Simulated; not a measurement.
## SnAu: how the k-point mesh moves the results

Level of theory: DFT r2SCAN, scalar-relativistic, plane waves, PAW.

```
Sn Au
1.0
     4.29635   -0.01078    0.01210
    -2.15751    3.69946    0.00518
     0.01546    0.01656    5.53898
Sn Au
2 2
Direct
  0.37071 0.67335 0.23650
  0.64352 0.30519 0.74223
  0.00324 0.01908 0.02120
  0.97172 0.99234 0.52296
```

* plane-wave cutoff: 500 eV
* occupation rule: Gaussian smearing, 0.1 eV
* spin treatment: unpolarised

The atoms stay fixed while the k-point mesh is varied. ΔE is the energy extrapolated to zero smearing, less that of the reference run (8×8×6). The cell was strained and its atoms displaced at random, so that forces don't vanish. The meshes are Γ-centred. Spin–orbit coupling is left out. Pressure is positive in compression.

Times are rough; the reference took 2.1 min on 1 thread of Intel(R) Xeon(R) Platinum 8259CL CPU @ 2.50GHz (Skylake/Cascade Lake), on a shared host, peak memory 0.98 GiB.

Tried: 1×1×1, 2×2×1, 4×4×2, 4×4×4, 6×6×4, 8×8×6. From which k-point mesh on does the energy per atom stay within 100, 10 and 1 meV of the reference?

4×4×2 for 100 meV, 6×6×4 for 10 meV, none but the reference for 1 meV. The reference itself isn't shown to be converged. At 6×6×4, where the energy is within 10 meV, force components still miss by up to 0.026 eV/Å, where the largest force is 1.397 eV/Å.

```tsv
mesh	ΔE (meV/atom)	P (GPa)	largest change of a force component (eV/Å)	irreducible points	wall time (s)
1×1×1	2433	20.64	0.984	1	7.1
2×2×1	395	7.31	0.813	4	9.8
4×4×2	-41.5	6.28	0.207	20	17
4×4×4	12.3	6.57	0.090	36	25
6×6×4	4.96	6.57	0.026	76	54
8×8×6	0.00	6.39	0.000	196	130
```